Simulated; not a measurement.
**Fitting the PBEsol energy curve of GdSe**

```
CELL_PARAMETERS angstrom
0.00000 2.88550 2.88550
2.88550 0.00000 2.88550
2.88550 2.88550 0.00000
ATOMIC_POSITIONS crystal
Gd 0.00000 0.00000 0.00000
Se 0.50000 0.50000 0.50000
```

The cell was scaled at fixed shape and fractions and run with an electronic-structure code, all-electron LAPW, scalar-relativistic; PBEsol, k mesh 8 × 8 × 8 on the cell of 2 atoms, fermi-dirac occupations of 0.05 eV, collinear spin, ferromagnetic start, no spin-orbit coupling. Energies are those that the program minimises, any entropy of the smearing included. For a metal such a mesh isn't converged to the digits shown. The magnetic state is the one that the start led to, which needn't be the lowest. Plain semilocal runs treat an open f shell poorly.

```tsv
V (Å³/atom)	energy over the lowest row (meV/atom)
22.5835	17.988
23.0640	6.532
23.5445	?
24.0250	0.000
24.5055	3.794
24.9860	11.617
25.4665	23.049
```

Problem. Fit the third-order Birch-Murnaghan form, give V0, B0 and B′, and predict the energy left open.

Solution. With y = (V0/V)^(2/3), E = E0 + (9 V0 B0/16) [(y - 1)³ B′ + (y - 1)² (6 - 4y)]. Least squares through the rows shown give V0 = 23.8568 Å³/atom, E0 = -0.280 meV, B0 = 77.75 GPa (1 eV/Å³ = 160.218 GPa) and B′ = 4.60, with a largest miss of 0.004 meV. At V = 23.5445 the form with these constants gives 0.737 meV; the run gave 0.739 meV an atom.

Run time: the PBEsol equation of state behind this (2 atoms in its input) needed 2.2 min (wall time) on 2 threads of AMD EPYC 7R43 (Zen 3). The host was shared, and the program was a development build.
